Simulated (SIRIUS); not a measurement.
# SnSb (Fm-3m) in SIRIUS: convergence with smearing width

Aim: find how far smearing width must go before the results for SnSb settle, at PBEsol. This setting moves, with any that are tied to it; all else stays.

Everything below comes from runs of SIRIUS 7.10.0. Logs are shortened: lines on timing, memory, paths and dates and some standing lists are left out, and cuts for length are marked. The log counts tension as positive stress, the text compression.

## 1. The crystal as given

The structure is cubic, space group Fm-3m (No. 225). The conventional cell has a = 6.130 Å, b = 6.130 Å, c = 6.130 Å, α = 90.00°, β = 90.00°, γ = 90.00°. Sb (site symmetry m-3m) has 6 Sn at 3.06 Å as nearest neighbours. Sn (site symmetry m-3m) has 6 Sb at 3.06 Å as nearest neighbours.

Measurements of this composition are mostly on another form, of space group No. 166.

## 2. With smearing width 0.4 eV

sirius.json reads:

```json
{
  "control": {
    "processing_unit": "cpu",
    "verbosity": 2,
    "num_bands_to_print": 32,
    "print_forces": true,
    "print_stress": true
  },
  "parameters": {
    "electronic_structure_method": "pseudopotential",
    "xc_functionals": ["XC_GGA_X_PBE_SOL", "XC_GGA_C_PBE_SOL"],
    "gk_cutoff": 10.1,
    "pw_cutoff": 20.2,
    "ngridk": [4, 4, 4],
    "shiftk": [0, 0, 0],
    "smearing": "gaussian",
    "smearing_width": 0.0146997289,
    "num_bands": 32,
    "num_mag_dims": 0,
    "num_dft_iter": 100,
    "energy_tol": 1e-08,
    "density_tol": 1e-06
  },
  "iterative_solver": {
    "type": "davidson",
    "min_tolerance": 1e-10
  },
  "mixer": {
    "type": "anderson",
    "beta": 0.7,
    "max_history": 8
  },
  "settings": {
    "tol_ne": 1e-10
  },
  "unit_cell": {
    "lattice_vectors": [
      [0.0, 5.792010571978, 5.792010571978],
      [5.792010571978, 0.0, 5.792010571978],
      [5.792010571978, 5.792010571978, 0.0]
    ],
    "atom_coordinate_units": "lattice",
    "atom_types": ["Sb", "Sn"],
    "atom_files": {
      "Sb": "Sb.json",
      "Sn": "Sn.json"
    },
    "atoms": {
      "Sb": [
        [0.5, 0.5, 0.5]
      ],
      "Sn": [
        [0.0, 0.0, 0.0]
      ]
    }
  }
}
```

Potentials or basis: PseudoDojo 0.4 PBEsol stringent (scalar relativistic).

Launch:

```
$ upf_to_json Sb.upf
$ upf_to_json Sn.upf
$ OMP_NUM_THREADS=1 sirius.scf --input=sirius.json --output=out.json --task=0
```

Output:

```text
[info] SIRIUS version : 7.10.0
[info] number of MPI ranks           : 1
[info] MPI grid                      : 1 1
[info] maximum number of OMP threads : 1
[fft] FFT context for density and potential
[fft] =====================================
[fft]   comm size                             : 1
[fft]   plane wave cutoff                     : 20.2
[fft]   grid size                             : 60 60 60   total : 216000
[fft]   grid limits                           : -29 30   -29 30   -29 30
[fft]   number of G-vectors within the cutoff : 27049
[fft]   local number of G-vectors             : 27049
[fft]   number of G-shells                    : 1405
[fft] FFT context for coarse grid
[fft] =====================================
[fft]   comm size                             : 1
[fft]   plane wave cutoff                     : 20.2
[fft]   grid size                             : 60 60 60   total : 216000
[fft]   grid limits                           : -29 30   -29 30   -29 30
[fft]   number of G-vectors within the cutoff : 27049
[fft]   local number of G-vectors             : 27049
[fft]   number of G-shells                    : 1405
[unit cell] lattice vectors
[unit cell]   a1 :       0.0000000000      5.7920105720      5.7920105720
[unit cell]   a2 :       5.7920105720      0.0000000000      5.7920105720
[unit cell]   a3 :       5.7920105720      5.7920105720      0.0000000000
[unit cell] reciprocal lattice vectors
[unit cell]   b1 :      -0.5424010565      0.5424010565      0.5424010565
[unit cell]   b2 :       0.5424010565     -0.5424010565      0.5424010565
[unit cell]   b3 :       0.5424010565      0.5424010565     -0.5424010565
[unit cell] unit cell volume :       388.61363415 [a.u.^3]
[unit cell] 1/sqrt(omega)    :         0.05072721
[unit cell] MT volume        :         0.00000000 ( 0.00%)
[unit cell] IT volume        :       388.61363415 (100.00%)
[unit cell] number of atom types : 2
[... 386 lines left out ...]
[find] smearing (-TS)                 :      -0.00287407
[find] SCF correction                 :      -0.00000009
[find] Total energy                   :    -474.18225611 (Ha),    -948.36451222 (Ry)
[find] Free energy (E-TS)             :    -474.18513017 (Ha),    -948.37026035 (Ry)
[find] band gap (eV)                  :       0.00000000
[find] Efermi                         :       0.43840770
[ground_state] === stress tensor components [kbar] ===
[ground_state] === stress_kin ===
[ground_state] -82009.338815   -0.000000    0.000000
[ground_state]    -0.000000-82009.338815    0.000000
[ground_state]     0.000000    0.000000-82009.338815
[ground_state] === stress_har ===
[ground_state] -39550.122250   -0.000000   -0.000000
[ground_state]    -0.000000-39550.122250    0.000000
[ground_state]    -0.000000    0.000000-39550.122250
[ground_state] === stress_ewald ===
[ground_state] 62602.396012    0.000000    0.000000
[ground_state]     0.00000062602.396012   -0.000000
[ground_state]     0.000000   -0.00000062602.396012
[ground_state] === stress_vloc ===
[ground_state] 41626.150975    0.000000   -0.000000
[ground_state]     0.00000041626.150975   -0.000000
[ground_state]    -0.000000   -0.00000041626.150975
[ground_state] === stress_xc ===
[ground_state] -6730.158303   -0.000000    0.000000
[ground_state]    -0.000000-6730.158303    0.000000
[ground_state]     0.000000    0.000000-6730.158303
[ground_state] === stress_core ===
[ground_state] 19001.338518    0.000000   -0.000000
[ground_state]     0.00000019001.338518   -0.000000
[ground_state]    -0.000000   -0.00000019001.338518
[ground_state] === stress_nonloc ===
[ground_state]  5073.214096    0.000000   -0.000000
[ground_state]     0.000000 5073.214096   -0.000000
[ground_state]    -0.000000   -0.000000 5073.214096
[ground_state] === stress_us_nl ===
[ground_state]  5073.214096    0.000000   -0.000000
[ground_state]     0.000000 5073.214096   -0.000000
[ground_state]    -0.000000   -0.000000 5073.214096
[ground_state] === stress_total ===
[ground_state]    13.480234   -0.000000   -0.000000
[ground_state]    -0.000000   13.480234    0.000000
[ground_state]    -0.000000    0.000000   13.480234
[ground_state] ==== total Forces in Ha/bohr =====
[ground_state] atom:    0, force:       0.0000000      0.0000000      0.0000000
[ground_state] atom:    1, force:       0.0000000      0.0000000      0.0000000
[ground_state] ==== ultrasoft contribution from Qij =====
[ground_state] atom:    0, force:       0.0000000      0.0000000      0.0000000
[ground_state] atom:    1, force:       0.0000000      0.0000000      0.0000000
[ground_state] ==== non-local contribution from Beta-projector =====
[ground_state] atom:    0, force:       0.0000000      0.0000000      0.0000000
[ground_state] atom:    1, force:       0.0000000      0.0000000      0.0000000
[ground_state] ==== contribution from local potential =====
[ground_state] atom:    0, force:       0.0000000      0.0000000      0.0000000
[ground_state] atom:    1, force:       0.0000000      0.0000000      0.0000000
[ground_state] ==== contribution from core density =====
[ground_state] atom:    0, force:       0.0000000      0.0000000      0.0000000
[ground_state] atom:    1, force:       0.0000000      0.0000000      0.0000000
[ground_state] ==== Ewald forces from ions =====
[ground_state] atom:    0, force:       0.0000000      0.0000000      0.0000000
[ground_state] atom:    1, force:       0.0000000      0.0000000      0.0000000
[~DFT_ground_state] local op. applied: 7240
[~DFT_ground_state] evp. work count: 812.051
[~DFT_ground_state] number of iterative solver steps: 286
```

Wall time 55 s (1 thread of Arm Neoverse V1, shared host); peak memory 0.39 GiB.

Results:

* Free energy: -12903.2347 eV
* Pressure: -1.3 GPa
* Band gap on the k mesh: none (metal or under the smearing width)

## 3. With smearing width 0.3 eV

sirius.json: that of step 2 with these lines changed.

```diff
@@ -16,3 +16,3 @@
     "smearing": "gaussian",
-    "smearing_width": 0.0146997289,
+    "smearing_width": 0.0110247967,
     "num_bands": 32,
```

Potentials or basis: PseudoDojo 0.4 PBEsol stringent (scalar relativistic).

Launch:

```
$ upf_to_json Sb.upf
$ upf_to_json Sn.upf
$ OMP_NUM_THREADS=1 sirius.scf --input=sirius.json --output=out.json --task=0
```

It took 55 s on 1 thread of Arm Neoverse V1, shared host; peak memory 0.39 GiB.

It converged, with:

| Item | Value |
| --- | --- |
| Free energy | -12903.2179 eV |
| Pressure | -1.5 GPa |
| Band gap on the k mesh | none (metal or under the smearing width) |

## 4. With smearing width 0.2 eV

sirius.json: that of step 3 with these lines changed.

```diff
@@ -16,3 +16,3 @@
     "smearing": "gaussian",
-    "smearing_width": 0.0110247967,
+    "smearing_width": 0.0073498644,
     "num_bands": 32,
```

Launch:

```
$ upf_to_json Sb.upf
$ upf_to_json Sn.upf
$ OMP_NUM_THREADS=1 sirius.scf --input=sirius.json --output=out.json --task=0
```

It took 53 s on 1 thread of Arm Neoverse V1, shared host; peak memory 0.39 GiB.

The run converged. Its results:

* Free energy: -12903.2057 eV
* Pressure: -1.5 GPa
* Band gap on the k mesh: none (metal or under the smearing width)

## 5. With smearing width 0.136 eV

sirius.json: that of step 4 with these lines changed.

```diff
@@ -16,3 +16,3 @@
     "smearing": "gaussian",
-    "smearing_width": 0.0073498644,
+    "smearing_width": 0.0049979078,
     "num_bands": 32,
```

Launch:

```
$ upf_to_json Sb.upf
$ upf_to_json Sn.upf
$ OMP_NUM_THREADS=1 sirius.scf --input=sirius.json --output=out.json --task=0
```

Run time: 52 s. Hardware: 1 thread of Arm Neoverse V1, shared host; peak memory 0.39 GiB.

The run converged. Its results:

```
Free energy            : -12903.2000 eV
Pressure               : -1.6 GPa
Band gap on the k mesh : none (metal or under the smearing width)
```

## 6. With smearing width 0.1 eV

sirius.json: that of step 5 with these lines changed.

```diff
@@ -16,3 +16,3 @@
     "smearing": "gaussian",
-    "smearing_width": 0.0049979078,
+    "smearing_width": 0.0036749322,
     "num_bands": 32,
@@ -37,6 +37,7 @@
     "lattice_vectors": [
-      [0.0, 5.792010571978, 5.792010571978],
-      [5.792010571978, 0.0, 5.792010571978],
-      [5.792010571978, 5.792010571978, 0.0]
+      [0.0, 0.707106781187, 0.707106781187],
+      [0.707106781187, 0.0, 0.707106781187],
+      [0.707106781187, 0.707106781187, 0.0]
     ],
+    "lattice_vectors_scale": 8.1911399043,
     "atom_coordinate_units": "lattice",
```

Potentials or basis: PseudoDojo 0.4 PBEsol stringent (scalar relativistic).

Launch:

```
$ upf_to_json Sb.upf
$ upf_to_json Sn.upf
$ OMP_NUM_THREADS=1 sirius.scf --input=sirius.json --output=out.json --task=0
```

Wall time 53 s (1 thread of Arm Neoverse V1, shared host); peak memory 0.39 GiB.

It converged, with:

- Free energy: -12903.1976 eV
- Pressure: -1.6 GPa
- Band gap on the k mesh: none (metal or under the smearing width)

## 7. With smearing width 0.05 eV

sirius.json: that of step 6 with these lines changed.

```diff
@@ -16,3 +16,3 @@
     "smearing": "gaussian",
-    "smearing_width": 0.0036749322,
+    "smearing_width": 0.0018374661,
     "num_bands": 32,
@@ -37,7 +37,6 @@
     "lattice_vectors": [
-      [0.0, 0.707106781187, 0.707106781187],
-      [0.707106781187, 0.0, 0.707106781187],
-      [0.707106781187, 0.707106781187, 0.0]
+      [0.0, 5.792010571978, 5.792010571978],
+      [5.792010571978, 0.0, 5.792010571978],
+      [5.792010571978, 5.792010571978, 0.0]
     ],
-    "lattice_vectors_scale": 8.1911399043,
     "atom_coordinate_units": "lattice",
```

Launch:

```
$ upf_to_json Sb.upf
$ upf_to_json Sn.upf
$ OMP_NUM_THREADS=1 sirius.scf --input=sirius.json --output=out.json --task=0
```

Wall time 54 s (1 thread of Arm Neoverse V1, shared host); peak memory 0.39 GiB.

It converged, with:

- Free energy: -12903.1948 eV
- Pressure: -1.6 GPa
- Band gap on the k mesh: none (metal or under the smearing width)

## 8. With smearing width 0.025 eV

sirius.json: that of step 7 with these lines changed.

```diff
@@ -16,3 +16,3 @@
     "smearing": "gaussian",
-    "smearing_width": 0.0018374661,
+    "smearing_width": 0.0009187331,
     "num_bands": 32,
```

Launch:

```
$ upf_to_json Sb.upf
$ upf_to_json Sn.upf
$ OMP_NUM_THREADS=1 sirius.scf --input=sirius.json --output=out.json --task=0
```

It took 55 s on 1 thread of Arm Neoverse V1, shared host; peak memory 0.39 GiB.

Results (log left out):

```yaml
Free_energy: -12903.1934 eV
Pressure: -1.6 GPa
Band_gap_on_the_k_mesh: none (metal or under the smearing width)
```

## 9. With smearing width 0.01 eV

sirius.json: that of step 8 with these lines changed.

```diff
@@ -16,3 +16,3 @@
     "smearing": "gaussian",
-    "smearing_width": 0.0009187331,
+    "smearing_width": 0.0003674932,
     "num_bands": 32,
@@ -37,6 +37,7 @@
     "lattice_vectors": [
-      [0.0, 5.792010571978, 5.792010571978],
-      [5.792010571978, 0.0, 5.792010571978],
-      [5.792010571978, 5.792010571978, 0.0]
+      [0.0, 0.707106781187, 0.707106781187],
+      [0.707106781187, 0.0, 0.707106781187],
+      [0.707106781187, 0.707106781187, 0.0]
     ],
+    "lattice_vectors_scale": 8.1911399043,
     "atom_coordinate_units": "lattice",
```

Potentials or basis: PseudoDojo 0.4 PBEsol stringent (scalar relativistic).

Launch:

```
$ upf_to_json Sb.upf
$ upf_to_json Sn.upf
$ OMP_NUM_THREADS=1 sirius.scf --input=sirius.json --output=out.json --task=0
```

It took 59 s on 1 thread of Arm Neoverse V1, shared host; peak memory 0.39 GiB.

Results (log left out):

| Quantity | Value |
| --- | --- |
| Free energy | -12903.1925 eV |
| Pressure | -1.6 GPa |
| Band gap on the k mesh | none (metal or under the smearing width) |

## 10. Result

```tsv
smearing width	energy less the tightest run, at zero smearing (meV/atom)	pressure (GPa)	SCF cycles	CPU time (s)	peak memory (GiB)
0.4 eV	-1.68	-1.35	15	55	0.39
0.3 eV	-2.15	-1.46	15	55	0.39
0.2 eV	-1.52	-1.54	14	53	0.39
0.136 eV	-1.35	-1.59	14	52	0.39
0.1 eV	-1.22	-1.61	14	53	0.39
0.05 eV	-0.56	-1.61	14	54	0.39
0.025 eV	-0.21	-1.61	14	55	0.39
0.01 eV	0.00	-1.61	14	59	0.39
```

Against the tightest run, the energy stays within 1 meV/atom from 0.05 eV on; the pressure stays within 0.1 GPa from 0.2 eV on. Narrower smearing needs a denser k mesh, so at a fixed mesh the narrowest width isn't the most accurate. The tightest run that finished is the yardstick and may itself not be fully converged.

Caveats: all runs use coarse meshes.
